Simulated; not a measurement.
InAg3: the effect of functional

InAg3:

```
In Ag
1.0
     4.14400    0.00000    0.00000
     0.00000    4.14400    0.00000
     0.00000    0.00000    4.14400
In Ag
1 3
Cartesian
  0.0000 0.0000 0.0000
  2.0720 2.0720 0.0000
  2.0720 0.0000 2.0720
  0.0000 2.0720 2.0720
```

Alike in all runs:

| Property | Result |
| --- | --- |
| Program | unnamed code |
| Task | band structure |
| Potentials or basis | all-electron LAPW, scalar-relativistic |
| Cutoff | 216 eV (chosen from the basis error) |
| Basis error allowed | 0.002 eV/atom |
| k mesh | 7 × 7 × 7 |
| Occupations | fermi-dirac, width 0.05 eV |
| Spin | no spin polarisation |

| functional | pressure (GPa) |
| --- | --- |
| PBEsol | ? |
| LDA | -4.6 |
| r2SCAN | 3.0 |

Task: What does the run with functional PBEsol give?

Result: Pressure -0.4 GPa.

Cost: 3 timed runs behind this (inputs of 4 atoms) needed 29 to 35 s of wall time each, on 2 threads of Arm Neoverse N1. The hosts were shared with other jobs. The program was a development build.
